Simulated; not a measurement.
Geometry optimisation: input, command and trajectory.

```yaml
crystal:
  lattice:
    - [-4.1266695305, 4.1266695305, 4.1266695305]
    - [4.1266695305, -4.1266695305, 4.1266695305]
    - [4.1266695305, 4.1266695305, -4.1266695305]
  atoms:
    - { symbol: Ti, position: [0.2509217898, 0.4981767233, 0.245291665] }
    - { symbol: Ti, position: [0.7538990386, 0.998972996, 0.2495480843] }
    - { symbol: Ti, position: [0.7462068676, 0.4972295619, 0.7437688843] }
    - { symbol: Ti, position: [0.250679259, 0.9983243841, 0.7529790762] }
    - { symbol: Ti, position: [0.7528949093, 0.7505532978, 0.5000973676] }
    - { symbol: Ti, position: [0.2469823306, 0.2511763646, 0.5005287031] }
    - { symbol: Ti, position: [0.2452200197, 0.7392757246, 0.9992423963] }
    - { symbol: Ti, position: [0.7495860025, 0.2493230091, 0.9973640135] }
    - { symbol: Ti, position: [0.495070634, 0.2458560883, 0.2428128759] }
    - { symbol: Ti, position: [0.0022968375, 0.7499250472, 0.2512799143] }
    - { symbol: Ti, position: [0.0014570847, 0.2520775093, 0.7448651983] }
    - { symbol: Ti, position: [0.49897078, 0.7490570884, 0.7510286039] }
    - { symbol: Al, position: [0.5054804605, 0.4965809632, 0.0022747278] }
    - { symbol: Al, position: [0.0015737657, 0.002160685, 0.0003032355] }
    - { symbol: Al, position: [0.0010973075, 0.5020220185, 0.499192278] }
    - { symbol: Al, position: [0.5025005545, 0.9955200927, 0.4996519198] }
    - { symbol: "N", position: [0.001076395, 0.0001932754, 0.4977825676] }
    - { symbol: "N", position: [0.0036687981, 0.4989205483, 0.0041199954] }
    - { symbol: "N", position: [0.4982748402, 6.30673e-05, 0.9974523237] }
  symmetry: { detect: false }
basis:
  ecutwfc: 420
kpoints:
  mp_grid: { grid: [2, 2, 2], shift: [0.5, 0.5, 0.5] }
hamiltonian:
  xc: pbe
scf:
  occupations: { method: gaussian, width: 0.1 }
  lower_state_search: "off"
output:
  forces: true
  stress: true
  eigenvalues: true
relax:
  adjacent_minimum: "off"
  f_tol: 0.04
  max_steps: 50
  cell: { stress_tol: 0.3 }
```

```bash
dft run input.yaml --threads 4 --pin off --max-ram 9216MiB --backend cpu --events-out ev --progress --plain --runs-dir out
```

All numbers below come from an electronic-structure code, DFT PBE, scalar-relativistic, plane waves, PAW.

Of 5 frames 5 are shown, positions in Å and forces in eV/Å; the SCF threshold varies from step to step. Steps run on the plane waves of an earlier cell, with a Pulay correction in the pressure. The basis is chosen afresh for the last frame, the zero of the energies, and at times for earlier ones too; energy and pressure can step there, also at an unchanged geometry. Where two frames share a geometry here, they differ by under 2 meV/atom and 0.3 GPa.

```xyz
19
Lattice="-4.1267 4.1267 4.1267 4.1267 -4.1267 4.1267 4.1267 4.1267 -4.1267" Properties=species:S:1:pos:R:3:forces:R:3 pbc="T T T" step=1 free_energy_over_end_meV_per_atom=13.80 pressure_GPa=-0.83
Ti    2.0326   -0.0081    2.0790    0.0587    1.3946   -0.0537
Ti    2.0411    0.0185    6.2037    0.0921   -0.6347   -0.1214
Ti    2.0418    4.0967    2.0620    0.0787   -0.2447    0.0215
Ti    6.1926    0.0220    2.0469   -0.0495   -0.5265    0.0726
Ti    2.0541    2.0734    4.1405   -0.0163   -0.0726   -0.8468
Ti    2.0828    2.0482   -0.0098   -0.1484    0.0523    1.1066
Ti    6.1623    2.0847   -0.0609    0.1077   -0.1584    1.1002
Ti    2.0514    6.1802    0.0064   -0.1208    0.0379    0.0660
Ti   -0.0264    2.0304    2.0556    0.9537    0.2586   -0.0649
Ti    4.1222   -2.0483    2.0672   -0.0366   -0.0620    0.0546
Ti    4.1080    2.0396   -2.0276    0.1314    0.1284   -0.2987
Ti    4.1313    2.0672    2.0510   -0.8589    0.0526    0.0238
Al   -0.0273    0.0461    4.1258    0.1083   -0.2524    0.0746
Al    0.0037   -0.0012    0.0142   -0.0979   -0.0035   -0.1370
Al    4.1272   -0.0071    0.0162   -0.0612   -0.0204   -0.1071
Al    4.0964    0.0274    4.1199    0.1254   -0.1566    0.0581
N     2.0505    2.0578   -2.0489   -0.0087    0.4233   -0.2109
N     2.0607   -2.0267    2.0570   -0.1163   -0.8702   -0.3386
N     2.0602    6.1721   -2.0597   -0.1414    0.6543   -0.3989
19
Lattice="-4.0943 4.0928 4.0805 4.1031 -4.0923 4.0889 4.0804 4.0784 -4.0801" Properties=species:S:1:pos:R:3:forces:R:3 pbc="T T T" step=2 free_energy_over_end_meV_per_atom=4.21 pressure_GPa=2.57
Ti    2.0366    0.0773    2.0566   -0.0813   -0.1431   -0.0996
Ti    2.0419    0.0003    6.1235   -0.0562   -0.1884    0.0244
Ti    2.0377    4.0369    2.0542   -0.0541    0.2400   -0.0729
Ti    6.1348    0.0010    2.0428   -0.0502   -0.2858   -0.0013
Ti    2.0313    2.0270    4.0335    0.0258    0.1081    0.1916
Ti    2.0281    2.0315    0.0518    0.0882    0.0800   -0.0338
Ti    6.1180    2.0389   -0.0072    0.0134    0.0050    0.3684
Ti    2.0093    6.1250    0.0213    0.1579    0.0657   -0.1315
Ti    0.0266    2.0579    2.0361   -0.0087   -0.1324    0.0740
Ti    4.0891   -2.0426    2.0527   -0.0229   -0.0035   -0.1099
Ti    4.0693    2.0386   -2.0449    0.0856   -0.0200    0.0178
Ti    4.0347    2.0383    2.0520    0.1330   -0.0831    0.0013
Al    0.0059   -0.0316    4.0986   -0.1635    0.2634   -0.0758
Al   -0.0298    0.0080   -0.0261    0.1107   -0.0384    0.2035
Al    4.0706   -0.0099   -0.0164    0.0829    0.0456    0.1571
Al    4.1129   -0.0333    4.1015   -0.1297    0.2239   -0.0483
N     2.0252    2.0358   -2.0349    0.0589    0.1928   -0.1330
N     2.0460   -1.9959    2.0539   -0.1126   -0.5160   -0.1885
N     2.0254    6.1174   -2.0273   -0.0773    0.1861   -0.1434
19
Lattice="-4.1175 4.1077 4.1135 4.1163 -4.1074 4.1119 4.1196 4.1095 -4.1132" Properties=species:S:1:pos:R:3:forces:R:3 pbc="T T T" step=3 free_energy_over_end_meV_per_atom=-0.02 pressure_GPa=-0.34
Ti    2.0407    0.0494    2.0558    0.0125   -0.0279   -0.0016
Ti    2.0416    0.0041    6.1696    0.0088    0.0051    0.0075
Ti    2.0539    4.0640    2.0590    0.0017    0.0459    0.0050
Ti    6.1666    0.0051    2.0526    0.0177   -0.0155    0.0114
Ti    2.0463    2.0526    4.0678   -0.0076    0.0058    0.0403
Ti    2.0507    2.0592    0.0466   -0.0034   -0.0046   -0.0404
Ti    6.1614    2.0615   -0.0002    0.0189   -0.0090   -0.0067
Ti    2.0519    6.1673    0.0016   -0.0147   -0.0190    0.0054
Ti    0.0314    2.0615    2.0539   -0.0281    0.0100   -0.0005
Ti    4.1058   -2.0475    2.0566   -0.0076    0.0026    0.0129
Ti    4.1068    2.0520   -2.0573    0.0071    0.0155   -0.0138
Ti    4.0656    2.0541    2.0599    0.0171   -0.0048    0.0005
Al   -0.0139    0.0020    4.1121    0.0059    0.0062    0.0073
Al   -0.0102    0.0037    0.0019   -0.0102   -0.0049   -0.0033
Al    4.1069    0.0045    0.0002   -0.0010   -0.0073    0.0003
Al    4.1077    0.0028    4.1131   -0.0058    0.0040   -0.0003
N     2.0478    2.0589   -2.0547    0.0067   -0.0119   -0.0123
N     2.0474   -2.0515    2.0570   -0.0100   -0.0051    0.0018
N     2.0508    6.1658   -2.0544   -0.0079    0.0148   -0.0136
19
Lattice="-4.1108 4.1094 4.1100 4.1108 -4.1094 4.1100 4.1107 4.1093 -4.1100" Properties=species:S:1:pos:R:3:forces:R:3 pbc="T T T" step=4 free_energy_over_end_meV_per_atom=-0.11 pressure_GPa=0.01
Ti    2.0385    0.0463    2.0535   -0.0002    0.0011   -0.0001
Ti    2.0402    0.0027    6.1674    0.0000   -0.0002    0.0001
Ti    2.0493    4.0682    2.0580    0.0007   -0.0021    0.0004
Ti    6.1584    0.0025    2.0543    0.0003    0.0012   -0.0002
Ti    2.0410    2.0549    4.0674   -0.0002    0.0001   -0.0018
Ti    2.0468    2.0594    0.0443    0.0002    0.0002    0.0016
Ti    6.1526    2.0588    0.0008    0.0001   -0.0004   -0.0001
Ti    2.0458    6.1651    0.0009    0.0002   -0.0002    0.0000
Ti    0.0316    2.0627    2.0529    0.0022    0.0004    0.0000
Ti    4.0993   -2.0484    2.0578    0.0004    0.0002    0.0003
Ti    4.0993    2.0535   -2.0562   -0.0004    0.0000   -0.0001
Ti    4.0563    2.0517    2.0587   -0.0025    0.0001    0.0002
Al   -0.0114    0.0025    4.1108    0.0000    0.0004    0.0004
Al   -0.0114    0.0026    0.0008   -0.0002   -0.0002   -0.0002
Al    4.0993    0.0026    0.0008    0.0000   -0.0002    0.0001
Al    4.0994    0.0025    4.1109   -0.0003    0.0002   -0.0002
N     2.0439    2.0573   -2.0542   -0.0005   -0.0007    0.0000
N     2.0440   -2.0522    2.0559    0.0002    0.0007   -0.0004
N     2.0438    6.1667   -2.0542    0.0001   -0.0008    0.0000
19
Lattice="-4.1108 4.1094 4.1100 4.1108 -4.1094 4.1100 4.1107 4.1093 -4.1100" Properties=species:S:1:pos:R:3:forces:R:3 pbc="T T T" step=5 free_energy_over_end_meV_per_atom=0.00 pressure_GPa=0.00
Ti    2.0385    0.0463    2.0535   -0.0002    0.0012   -0.0001
Ti    2.0402    0.0027    6.1674    0.0000   -0.0002    0.0001
Ti    2.0493    4.0682    2.0580    0.0008   -0.0021    0.0005
Ti    6.1584    0.0025    2.0543    0.0003    0.0012   -0.0002
Ti    2.0410    2.0549    4.0674   -0.0002    0.0001   -0.0019
Ti    2.0468    2.0594    0.0443    0.0002    0.0002    0.0016
Ti    6.1526    2.0588    0.0008    0.0001   -0.0004   -0.0001
Ti    2.0458    6.1651    0.0009    0.0002   -0.0002    0.0000
Ti    0.0316    2.0627    2.0529    0.0022    0.0005    0.0000
Ti    4.0993   -2.0484    2.0578    0.0004    0.0002    0.0003
Ti    4.0993    2.0535   -2.0562   -0.0005    0.0000   -0.0001
Ti    4.0563    2.0517    2.0587   -0.0026    0.0001    0.0002
Al   -0.0114    0.0025    4.1108    0.0000    0.0004    0.0004
Al   -0.0114    0.0026    0.0008   -0.0003   -0.0002   -0.0002
Al    4.0993    0.0026    0.0008    0.0000   -0.0002    0.0001
Al    4.0994    0.0025    4.1109   -0.0003    0.0002   -0.0002
N     2.0439    2.0573   -2.0542   -0.0005   -0.0006    0.0000
N     2.0440   -2.0522    2.0559    0.0002    0.0007   -0.0004
N     2.0438    6.1667   -2.0542    0.0001   -0.0008    0.0000
```

It took 16 s on 4 threads of Intel(R) Xeon(R) Platinum 8488C (Sapphire Rapids), with other jobs on the host, peak memory 0.92 GiB.

The k mesh is coarse. Spin polarisation was left out, and a magnetic state may lie lower.